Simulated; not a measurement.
This script for the program's Python interface starts 4 runs on Zr2HC, space group P3m1. What input does the engine get in each?

`drho_zr2hc.py`
```python
"""Density of Zr2HC less that of its sublattices."""

import warnings

import dft as az
import numpy as np

VECTORS = np.array([
    [3.341911, 0.0, 0.0],
    [-1.670956, 2.89418, 0.0],
    [0.0, 0.0, 5.465105],
])
SITES = [
    ("Zr", [0.0, 0.0, 0.765767]),
    ("Zr", [1 / 3, 2 / 3, 0.23473]),
    ("H", [0.0, 0.0, 0.38768]),
    ("C", [2 / 3, 1 / 3, 0.995821]),
]


def crystal_on(cell):
    crystal = az.Crystal(lattice=az.Lattice.of(cell))
    for symbol, position in SITES:
        crystal = crystal.atom(symbol, position)
    return crystal

warnings.simplefilter("ignore", az.DeckWarning)

# same cell, cutoff and mesh for the crystal and its parts
def solve(crystal):
    return (
        crystal.calculation()
        .functional("LDA")
        .occupations("fermi_dirac", width=20 * az.meV)
        .scf(max_iterations=80)
        .basis(460, grid_basis="typed")
        .kpoints(8, 8, 4)
        .density()
        .run(threads=1)
    )


whole = solve(crystal_on(VECTORS))
difference = whole.density().channels[0].density_e_per_ang3.copy()
binding = whole.report["free_energy_ev"]
for element in ["Zr", "H", "C"]:
    part = az.Crystal(lattice=az.Lattice.of(VECTORS))
    for symbol, position in SITES:
        if symbol == element:
            part = part.atom(symbol, position)
    alone = solve(part)
    difference -= alone.density().channels[0].density_e_per_ang3
    binding -= alone.report["free_energy_ev"]
    print(f"{element} sublattice: {alone.report['n_electrons']:g} electrons, {alone.report['n_iterations']} iterations")

voxel = abs(np.linalg.det(VECTORS)) / difference.size
print(f"energy of the crystal less its unpolarised sublattices: {binding / len(SITES):.4f} eV/atom")
print(f"net charge of the difference {difference.sum() * voxel:.5f} e, charge moved {0.5 * np.abs(difference).sum() * voxel:.3f} e")
print(f"extremes {difference.min():.4f} and {difference.max():.4f} e/A^3")
for (symbol, position) in SITES:
    index = tuple(int(round(p * n)) % n for p, n in zip(position, difference.shape))
    print(f"  change of the pseudo-density at the grid point nearest {symbol}: {difference[index]:+.4f} e/A^3")
profile = difference.mean(axis=(0, 1))
print("planar mean along the third vector:", np.round(profile[:: max(len(profile) // 12, 1)], 4))
```

Run 1:
```yaml
crystal:
  lattice:
    - [3.341911, 0.0, 0.0]
    - [-1.670956, 2.89418, 0.0]
    - [0.0, 0.0, 5.465105]
  atoms:
    - { symbol: Zr, position: [0.0, 0.0, 0.765767] }
    - { symbol: Zr, position: [0.3333333333333333, 0.6666666666666666, 0.23473] }
    - { symbol: H, position: [0.0, 0.0, 0.38768] }
    - { symbol: C, position: [0.6666666666666666, 0.3333333333333333, 0.995821] }
basis:
  ecutwfc: 460.0
  fft_grid_basis: typed
kpoints:
  mp_grid:
    grid: [8, 8, 4]
hamiltonian:
  xc: lda
scf:
  max_iter: 80
  occupations:
    method: fermi_dirac
    width: 0.02
output:
  write_density: true
```

Run 2, against run 1:
```diff
-    - { symbol: H, position: [0.0, 0.0, 0.38768] }
-    - { symbol: C, position: [0.6666666666666666, 0.3333333333333333, 0.995821] }
```

Run 3, against run 1:
```diff
-    - { symbol: Zr, position: [0.0, 0.0, 0.765767] }
-    - { symbol: Zr, position: [0.3333333333333333, 0.6666666666666666, 0.23473] }
-    - { symbol: C, position: [0.6666666666666666, 0.3333333333333333, 0.995821] }
```

Run 4, against run 1:
```diff
-    - { symbol: Zr, position: [0.0, 0.0, 0.765767] }
-    - { symbol: Zr, position: [0.3333333333333333, 0.6666666666666666, 0.23473] }
-    - { symbol: H, position: [0.0, 0.0, 0.38768] }
```

`python drho_zr2hc.py` gives:
```text
Zr sublattice: 24 electrons, 6 iterations
H sublattice: 1 electrons, 6 iterations
C sublattice: 4 electrons, 6 iterations
energy of the crystal less its unpolarised sublattices: -3.7950 eV/atom
net charge of the difference 0.00000 e, charge moved 0.859 e
extremes -0.1057 and 0.6067 e/A^3
  change of the pseudo-density at the grid point nearest Zr: -0.0485 e/A^3
  change of the pseudo-density at the grid point nearest Zr: -0.0613 e/A^3
  change of the pseudo-density at the grid point nearest H: +0.6067 e/A^3
  change of the pseudo-density at the grid point nearest C: +0.2514 e/A^3
planar mean along the third vector: [ 0.0132  0.0142 -0.002  -0.0245 -0.0026  0.018   0.005  -0.0084 -0.0115
 -0.0029 -0.0179 -0.002   0.0163  0.0139]
```

What to keep in mind:
- The settings weren't tested for convergence.
- Spin is left out of this run.
- Densities and potentials on the grid are those of the valence electrons, and inside the cores they hang on the potentials used.
- This cell is a computed structure, which may not be the phase found in nature.
- Charge moved counts every rearrangement, bonding and polarisation too, and is no transfer between atoms; the bare sublattices are artificial references. Values near the nuclei depend on the potentials.
- Finished in 5.2 s on 1 thread of Arm Neoverse V2, with other jobs on the host, peak memory 0.4 GiB.

(Lines on the test bed's own set-up are left out of the output.)
